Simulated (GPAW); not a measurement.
# CdTe (F-43m) in GPAW: settings compared

Aim: see how the results for CdTe move with the level of theory and the settings. Levels: vdW-DF, revPBE+D3, BP86+D4, GLLB-SC. Tasks: equation of state, single point.

Everything below comes from runs of GPAW 26.7.0. Logs are shortened: lines on timing, memory, paths and dates and some standing lists are left out, and cuts for length are marked. The log counts tension as positive stress, the text compression.

**What was measured.**

“Multiscale insight into the Cd1-xZnxTe vibrational-mechanical properties -- High-pressure experiments and ab initio calculations”, 2023, arxiv:2306.14539 quotes, for a powder of CdTe: bulk modulus 42 ± 2 GPa.

The runs below are set against these values where they give the same quantity.

## (1) The crystal as given

Symmetry: F-43m, No. 216, cubic system. Conventional cell: a = 6.410 Å, b = 6.410 Å, c = 6.410 Å, α = 90.00°, β = 90.00°, γ = 90.00°. Around Te (site symmetry -43m) lie 4 Cd at 2.78 Å. Cd (site symmetry -43m) has 4 Te at 2.78 Å as nearest neighbours.

## (2) Equation of state, vdW-DF

Contents of run.py:

```python
from ase.eos import EquationOfState
from ase.io import Trajectory, read
from ase.units import GPa
from gpaw import GPAW, PW

atoms = read('CdTe.cif')

traj = Trajectory('eos.traj', 'w')
volumes, energies = [], []
for x in [0.94, 0.96, 0.98, 1.0, 1.02, 1.04, 1.06]:
    a = atoms.copy()
    a.set_cell(atoms.cell * x**(1 / 3), scale_atoms=True)
    calc = GPAW(mode=PW(600),
                xc={'name': 'vdW-DF', 'backend': 'libvdwxc'},
                kpts={'size': (6, 6, 6), 'gamma': True},
                occupations={'name': 'fermi-dirac', 'width': 0.05},
                nbands=18,
                convergence={'density': 1e-05, 'energy': 1e-05},
                maxiter=150,
                txt=f'eos-{x:.2f}.txt')
    a.calc = calc
    energies.append(a.get_potential_energy(force_consistent=True))
    volumes.append(a.get_volume())
    calc.write(f'eos-{x:.2f}.gpw')
    traj.write(a)
    print(f'{x:.2f} {volumes[-1]:10.4f} A^3 {energies[-1]:14.6f} eV', flush=True)

v0, e0, B = EquationOfState(volumes, energies, eos='birchmurnaghan').fit()
print(f'V0 = {v0:.4f} A^3, E0 = {e0:.6f} eV, B0 = {B / GPa:.2f} GPa')
```

Contents of CdTe.cif:

```cif
data_CdTe
_cell_length_a 4.53255447
_cell_length_b 4.53255447
_cell_length_c 4.53255447
_cell_angle_alpha 60.00000000
_cell_angle_beta 60.00000000
_cell_angle_gamma 60.00000000
_space_group_name_H-M_alt 'P1'
_space_group_name_Hall 'P 1'
_space_group_IT_number 1
loop_
_space_group_symop_operation_xyz
'x,y,z'
loop_
_atom_site_label
_atom_site_type_symbol
_atom_site_symmetry_multiplicity
_atom_site_Wyckoff_symbol
_atom_site_fract_x
_atom_site_fract_y
_atom_site_fract_z
_atom_site_occupancy
Te1 Te 1 a 0.7500000000 0.7500000000 0.7500000000 1
Cd1 Cd 1 a 0.0000000000 0.0000000000 0.0000000000 1
```

Potentials or basis: GPAW PAW data sets (gpaw-data 1.2.1), pw.

Command:

```sh
> OMP_NUM_THREADS=1 python run.py
```

The program printed:

```text
__  _  _
 | _ |_)|_||  |
 |__||  | ||/\| - 26.7.0

Input parameters:
  mode=PW(ecut=600.0),
  convergence={'density': 1e-05, 'energy': 1e-05},
  kpts=MonkhorstPack(size=(6, 6, 6), gamma=True),
  maxiter=150,
  nbands=18,
  occupations=Occupations(name='fermi-dirac', width=0.05),
  xc=XC(name='vdW-DF', backend='libvdwxc')

Diagonalizing LCAO Hamiltonian
Converting LCAO to pw mode

                          Te

       Cd

Atoms  # Å, Bohr magnetons
|   | symbol |        x |        y |        z |    initial magnetic moments |
|---|--------|----------|----------|----------|-----------------------------|
| 0 |     Te | 6.706944 | 3.872256 | 2.738099 | ( 0.0000,  0.0000,  0.0000) |
| 1 |     Cd | 0.000000 | 0.000000 | 0.000000 | ( 0.0000,  0.0000,  0.0000) |

Unit cell  # Å
| periodic |        x |        y |        z |  lengths |    angles |
|----------|----------|----------|----------|----------|-----------|
|      yes | 4.471296 | 0.000000 | 0.000000 | 4.471296 | 60.000000 |
|      yes | 2.235648 | 3.872256 | 0.000000 | 4.471296 | 60.000000 |
|      yes | 2.235648 | 1.290752 | 3.650798 | 4.471296 | 60.000000 |

Number of symmetries: 24
Symmetry operations  # r_c * U_cc + t_c -> r_c
|    | kind |            matrix            |
|----|------|------------------------------|
|  0 |  E   |  1, 0, 0,  0, 1, 0,  0, 0, 1 |
|  1 |  σ   |  1, 0, 0,  0, 0, 1,  0, 1, 0 |
|  2 |  σ   |  1, 0,-1,  0, 1,-1,  0, 0,-1 |
|  3 |  C3  |  1, 0,-1,  0, 0,-1,  0, 1,-1 |
|  4 |  C3  |  1,-1, 0,  0,-1, 1,  0,-1, 0 |
|  5 |  σ   |  1,-1, 0,  0,-1, 0,  0,-1, 1 |
|  6 |  σ   |  0, 1, 0,  1, 0, 0,  0, 0, 1 |
|  7 |  C3  |  0, 1, 0,  0, 0, 1,  1, 0, 0 |
|  8 |  C2  |  0, 1,-1,  1, 0,-1,  0, 0,-1 |
|  9 |  S4  |  0, 1,-1,  0, 0,-1,  1, 0,-1 |
| 10 |  C3  |  0, 0, 1,  1, 0, 0,  0, 1, 0 |
| 11 |  σ   |  0, 0, 1,  0, 1, 0,  1, 0, 0 |
| 12 |  S4  |  0, 0,-1,  1, 0,-1,  0, 1,-1 |
| 13 |  C3  |  0, 0,-1,  0, 1,-1,  1, 0,-1 |
| 14 |  S4  |  0,-1, 1,  1,-1, 0,  0,-1, 0 |
| 15 |  C2  |  0,-1, 1,  0,-1, 0,  1,-1, 0 |
| 16 |  C3  |  0,-1, 0,  1,-1, 0,  0,-1, 1 |
| 17 |  S4  |  0,-1, 0,  0,-1, 1,  1,-1, 0 |
| 18 |  S4  | -1, 1, 0, -1, 0, 1, -1, 0, 0 |
| 19 |  C3  | -1, 1, 0, -1, 0, 0, -1, 0, 1 |
| 20 |  C3  | -1, 0, 1, -1, 1, 0, -1, 0, 0 |
| 21 |  S4  | -1, 0, 1, -1, 0, 0, -1, 1, 0 |
| 22 |  σ   | -1, 0, 0, -1, 1, 0, -1, 0, 1 |
| 23 |  C2  | -1, 0, 0, -1, 0, 1, -1, 1, 0 |

BZ-sampling:
  Number of BZ points: 216
  Number of IBZ points: 16

  Monkhorst-Pack size: [6, 6, 6]
  Monkhorst-Pack shift: [0.08333333333333333, 0.08333333333333333, 0.08333333333333333]

K-points  # in reciprocal-cell coordinates
|     |                                coordinates |     weight |
|-----|--------------------------------------------|------------|
|   0 | (  0.00000000,   0.00000000,   0.00000000) | 0.00462963 |
|   1 | (  0.16666667,   0.16666667,   0.00000000) | 0.02777778 |
|   2 | (  0.16666667,   0.16666667,   0.16666667) | 0.03703704 |
|   3 | (  0.33333333,   0.16666667,   0.16666667) | 0.05555556 |
|   4 | (  0.33333333,   0.33333333,  -0.33333333) | 0.05555556 |
|   5 | (  0.33333333,   0.33333333,   0.00000000) | 0.02777778 |
|   6 | (  0.33333333,   0.33333333,   0.16666667) | 0.11111111 |
|   7 | (  0.33333333,   0.33333333,   0.33333333) | 0.03703704 |
|   8 | (  0.50000000,   0.33333333,  -0.33333333) | 0.11111111 |
|   9 | (  0.50000000,   0.33333333,  -0.16666667) | 0.05555556 |
| ... |                                            |            |
|  15 | (  0.50000000,   0.50000000,   0.50000000) | 0.01851852 |

Plane wave coefficients: 2126
Cutoff: 600.0 eV

Spin-components: 1 (collinear spins)
Bands:           18
Projectors:      11
Spin-degeneracy: 2
Datatype:        complex128

Parallelization:
  kpt:    1
  domain: 1
  band:   1

Density:
  Valence electrons: 18.0
  Components: 1
  Grid points: [27 27 27]
  Charge: 0.0  # |e|

Potential:
  Grid points: [27 27 27]

species:
  Te:
    name:    Tellurium
    Z:       52.0
    valence: 6
    core:    46
    charge:  0.0  # [|e|]
    compensation charges:
      type: gauss
      rc: 0.36  # [Å]
      lmax: 2
    cutoffs:
      filter: 2.09  # [Å]
      core: 3.17  # [Å]
    projectors
    | kind |    occ | energy [eV] | rcut [Å] |
    |------|--------|-------------|----------|
    |   5s |  2.000 |     -15.027 |    1.180 |
    |   5p |  4.000 |      -5.913 |    1.196 |
    |    s |        |      12.185 |    1.180 |
    |    p |        |      21.299 |    1.196 |
    |    d |        |       0.000 |    1.238 |

    Using partial waves for Te as LCAO basis

  Cd:
    name:    Cadmium
    Z:       48.0
    valence: 12
    core:    36
    charge:  0.0  # [|e|]
    compensation charges:
      type: gauss
      rc: 0.38  # [Å]
      lmax: 2
    cutoffs:
      filter: 2.12  # [Å]
      core: 2.62  # [Å]
    projectors
    | kind |    occ | energy [eV] | rcut [Å] |
    |------|--------|-------------|----------|
    |   5s |  2.000 |      -5.557 |    1.191 |
    |   5p |  0.000 |      -1.140 |    1.228 |
    |   4d | 10.000 |     -11.696 |    1.164 |
    |    s |        |      21.654 |    1.191 |
    |    p |        |      26.071 |    1.228 |
    |    d |        |      15.516 |    1.164 |

    Using partial waves for Cd as LCAO basis

Reference energy: -336976.611080  # eV

eigensolver:
  PPCG
  Converge bands: occupied
  niter=2

density mixing:
  MSR1-Mixer
  Pratt-step length: 0.05
  Maximum mixing coefficient: 0.75
  Old densities: 10
  SVD Regularization: 0.005
  Good broyden scale: 1.0
  Trust region scale: 1.0
  Backstep threshold: 4.0
  History deletion threshold: 6.0
  Fourier metric: weight=20.0, sigma=0.015

occupation numbers:
  Fermi-Dirac:
    width: 0.0500  # eV

poisson solver:
  ecut: 4800.0  # eV

xc functional:
  name: vdW-DF with libvdwxc
  Mode: serial
  Semilocal: GGA_X_PBE_R+LDA_C_PW with 2 nearest neighbor stencil
  Local blocksize: 54 x 54 x 54
  PAW datasets: revPBE

convergence criteria:
- Maximum integral of absolute [dens]ity change: 1e-05 electrons / valence electron
- Maximum [total energy] change in last 3 cyles: 1e-05 eV / valence electron
- Maximum integral of absolute [eigenst]ate change: 4e-08 eV^2 / valence electron
maximum number of iterations: 150

SCF iterations
|iter     | |      energy | eigst |  dens |
|---------|-|-------------|-------|-------|
|iter:   1| | -116.484363 | -0.37 |       |
|iter:   2| | -116.446743 | -2.19 | -1.25 |
|iter:   3| | -116.291779 | -1.71 | -1.29 |
|iter:   4| | -116.293884 | -3.28 | -1.84 |
|iter:   5| | -116.294126 | -3.83 | -2.29 |
|iter:   6| | -116.294194 | -5.24 | -2.92 |
|iter:   7| | -116.294201c| -6.43 | -3.56 |
|iter:   8| | -116.294201c| -7.73c| -4.34 |
|iter:   9| | -116.294201c| -7.96c| -5.05c|

Converged in 9 steps
Energy contributions relative to reference atoms: (reference = -336976.611080)

Energy contributions:
  Kinetic:          35.815884
  Coulomb:         -31.961691
  Zero:              0.088693
  External:          0.000000
  Xc:             -120.237086
  Entropy:          -0.000000
  Spinorbit:         0.000000
  ----------------------------
  Free energy:    -116.294201
  Extrapolated:   -116.294201

dipole moment: (-22.719324, -13.117008, -9.275125)  # |e|*Ang

Fermi level: 5.162
Eigenvalues  # (at kpt = [0.000, 0.000, 0.000])
| band index |      eig [eV] | occ [0-2] |
|------------|---------------|-----------|
|          0 |        -6.968 |     2.000 |
|          1 |        -4.058 |     2.000 |
|          2 |        -4.058 |     2.000 |
|          3 |        -4.058 |     2.000 |
|          4 |        -3.752 |     2.000 |
|          5 |        -3.752 |     2.000 |
[... 10 lines left out ...]
|         16 |        14.784 |     0.000 |
|         17 |        14.784 |     0.000 |

Gap: 1.093 eV
Transition (v -> c):
  (s=0, k=0, n=8, [0.00, 0.00, 0.00]) -> (s=0, k=0, n=9, [0.00, 0.00, 0.00])
No difference between direct/indirect transitions
# Writing to eos-0.96.gpw (mode='')
```

It took 82 s on 1 thread of Arm Neoverse V2, shared host; peak memory 0.4 GiB.

What came out:

- Equilibrium volume: 38.34 Å³/atom (rough: see the caveat)
- Bulk modulus: 31 GPa (rough)

Energy against volume, from the lowest point:
| volume (Å³/atom) | energy (meV/atom) |
| --- | --- |
| 30.947 | 171.03 |
| 31.605 | 129.13 |
| 32.263 | 93.32 |
| 32.922 | 63.01 |
| 33.580 | 37.67 |
| 34.239 | 16.83 |
| 34.897 | 0.00 |

Caveat: the minimum lies near or beyond the end of the volumes run; the PAW data sets were made with another functional, which shifts forces and pressure a little.

## (3) Equation of state, revPBE+D3

Contents of run.py:

```python
from ase.calculators.mixing import SumCalculator
from ase.eos import EquationOfState
from ase.io import Trajectory, read
from ase.units import GPa
from dftd3.ase import DFTD3
from gpaw import GPAW, PW

atoms = read('CdTe.xyz')

traj = Trajectory('eos.traj', 'w')
volumes, energies = [], []
for x in [0.94, 0.96, 0.98, 1.0, 1.02, 1.04, 1.06]:
    a = atoms.copy()
    a.set_cell(atoms.cell * x**(1 / 3), scale_atoms=True)
    calc = GPAW(mode=PW(600),
                xc='revPBE',
                kpts={'size': (6, 6, 6), 'gamma': True},
                occupations={'name': 'fermi-dirac', 'width': 0.05},
                nbands=18,
                convergence={'density': 1e-05, 'energy': 1e-05},
                maxiter=150,
                txt=f'eos-{x:.2f}.txt')
    a.calc = SumCalculator([calc, DFTD3(method='revpbe', damping='d3zero')])
    energies.append(a.get_potential_energy())
    volumes.append(a.get_volume())
    p = -a.get_stress()[:3].mean() / GPa
    calc.write(f'eos-{x:.2f}.gpw')
    traj.write(a)
    print(f'{x:.2f} {volumes[-1]:10.4f} A^3 {energies[-1]:14.6f} eV {p:9.3f} GPa', flush=True)

v0, e0, B = EquationOfState(volumes, energies, eos='birchmurnaghan').fit()
print(f'V0 = {v0:.4f} A^3, E0 = {e0:.6f} eV, B0 = {B / GPa:.2f} GPa')
```

Contents of CdTe.xyz:

```xyz
2
Lattice="0.0000000000 3.2050000000 3.2050000000 3.2050000000 0.0000000000 3.2050000000 3.2050000000 3.2050000000 0.0000000000" Properties=species:S:1:pos:R:3 pbc="T T T"
Te     4.8075000000      4.8075000000      4.8075000000
Cd     0.0000000000      0.0000000000      0.0000000000
```

Potentials or basis: the program's PAW data sets (release 1.2.1) made for this functional, pw.

Command:

```sh
> OMP_NUM_THREADS=1 python run.py
```

Wall time 75 s (1 thread of Arm Neoverse V2, shared host); peak memory 0.3 GiB.

Results (log left out):

| Property | Result |
| --- | --- |
| Equilibrium volume | 34.19 Å³/atom |
| Bulk modulus | 39 GPa |
| Pressure derivative of the bulk modulus | 5.2 |

Energy against volume, from the lowest point:
```csv
volume (Å³/atom),energy (meV/atom)
30.947,46.16
31.605,28.07
32.263,14.93
32.922,6.20
33.580,1.37
34.239,0.00
34.897,1.69
```

The run has no spin-orbit coupling, so splittings on Te are missing.

## (4) Equation of state, BP86+D4

Edit run.py of step 3 so:

```diff
@@ -4,4 +4,6 @@
 from ase.units import GPa
-from dftd3.ase import DFTD3
-from gpaw import GPAW, PW
+from dftd4.ase import DFTD4
+from gpaw import GPAW, PW, setup_paths
+
+setup_paths.insert(0, '.')
 
@@ -15,3 +17,3 @@
     calc = GPAW(mode=PW(600),
-                xc='revPBE',
+                xc='GGA_X_B88+GGA_C_P86',
                 kpts={'size': (6, 6, 6), 'gamma': True},
@@ -22,3 +24,3 @@
                 txt=f'eos-{x:.2f}.txt')
-    a.calc = SumCalculator([calc, DFTD3(method='revpbe', damping='d3zero')])
+    a.calc = SumCalculator([calc, DFTD4(method='bp')])
     energies.append(a.get_potential_energy())
```

CdTe.xyz is that of step 3.

Potentials or basis: PAW data sets generated in the run's folder for this functional, pw.

Command:

```sh
> gpaw-setup -f GGA_X_B88+GGA_C_P86 Cd Te
> OMP_NUM_THREADS=1 python run.py
```

The program printed:

```text
__  _  _
 | _ |_)|_||  |
 |__||  | ||/\| - 26.7.0

Input parameters:
  mode=PW(ecut=600.0),
  convergence={'density': 1e-05, 'energy': 1e-05},
  kpts=MonkhorstPack(size=(6, 6, 6), gamma=True),
  maxiter=150,
  nbands=18,
  occupations=Occupations(name='fermi-dirac', width=0.05),
  xc=XC(name='GGA_X_B88+GGA_C_P86')

Diagonalizing LCAO Hamiltonian
Converting LCAO to pw mode

                     Te

       Cd

Atoms  # Å, Bohr magnetons
|   | symbol |        x |        y |        z |    initial magnetic moments |
|---|--------|----------|----------|----------|-----------------------------|
| 0 |     Te | 4.742526 | 4.742526 | 4.742526 | ( 0.0000,  0.0000,  0.0000) |
| 1 |     Cd | 0.000000 | 0.000000 | 0.000000 | ( 0.0000,  0.0000,  0.0000) |

Unit cell  # Å
| periodic |        x |        y |        z |  lengths |    angles |
|----------|----------|----------|----------|----------|-----------|
|      yes | 0.000000 | 3.161684 | 3.161684 | 4.471296 | 60.000000 |
|      yes | 3.161684 | 0.000000 | 3.161684 | 4.471296 | 60.000000 |
|      yes | 3.161684 | 3.161684 | 0.000000 | 4.471296 | 60.000000 |

[... 170 lines left out ...]
|iter:   8| |   -4.690014c| -8.07c| -4.21 |
|iter:   9| |   -4.690014c| -8.77c| -5.47c|

Converged in 9 steps
Energy contributions relative to reference atoms: (reference = -337024.939651)

Energy contributions:
  Kinetic:          27.126360
  Coulomb:         -24.266033
  Zero:              0.240535
  External:          0.000000
  Xc:               -7.790875
  Entropy:          -0.000002
  Spinorbit:         0.000000
  ----------------------------
  Free energy:      -4.690015
  Extrapolated:     -4.690014

dipole moment: (-16.212899, -16.212899, -16.212899)  # |e|*Ang

Fermi level: 4.933
Eigenvalues  # (at kpt = [0.000, 0.000, 0.000])
| band index |      eig [eV] | occ [0-2] |
|------------|---------------|-----------|
|          0 |        -7.202 |     2.000 |
|          1 |        -4.102 |     2.000 |
|          2 |        -4.102 |     2.000 |
|          3 |        -4.102 |     2.000 |
|          4 |        -3.781 |     2.000 |
|          5 |        -3.781 |     2.000 |
[... 10 lines left out ...]
|         16 |        14.555 |     0.000 |
|         17 |        14.555 |     0.000 |

Gap: 0.924 eV
Transition (v -> c):
  (s=0, k=0, n=8, [0.00, 0.00, 0.00]) -> (s=0, k=0, n=9, [0.00, 0.00, 0.00])
No difference between direct/indirect transitions

Stress tensor  # eV/Ang^3
|         x |         y |         z |
|-----------|-----------|-----------|
| -0.039342 |  0.000000 |  0.000000 |
|  0.000000 | -0.039342 |  0.000000 |
|  0.000000 |  0.000000 | -0.039342 |

# Writing to eos-0.96.gpw (mode='')
```

stdout:

```text
0.94    61.8931 A^3      -6.018612 eV     3.820 GPa
0.96    63.2099 A^3      -6.044826 eV     2.559 GPa
0.98    64.5268 A^3      -6.061259 eV     1.435 GPa
1.00    65.8437 A^3      -6.068948 eV     0.433 GPa
1.02    67.1606 A^3      -6.068821 eV    -0.461 GPa
1.04    68.4774 A^3      -6.061811 eV    -1.258 GPa
1.06    69.7943 A^3      -6.048596 eV    -1.967 GPa
V0 = 66.4780 A^3, E0 = -6.069805 eV, B0 = 45.15 GPa
```

Run time: 78 s. Hardware: 1 thread of Arm Neoverse V2, shared host; peak memory 0.28 GiB.

What came out:

```
Equilibrium volume                      : 33.24 Å³/atom
Bulk modulus                            : 45 GPa
Pressure derivative of the bulk modulus : 4.8
```

Energy against volume, from the lowest point:
| volume (Å³/atom) | energy (meV/atom) |
| --- | --- |
| 30.947 | 25.17 |
| 31.605 | 12.06 |
| 32.263 | 3.85 |
| 32.922 | 0.00 |
| 33.580 | 0.06 |
| 34.239 | 3.57 |
| 34.897 | 10.17 |

The run has no spin-orbit coupling, so splittings on Te are missing.

(Part 1 of 2 ends here.)
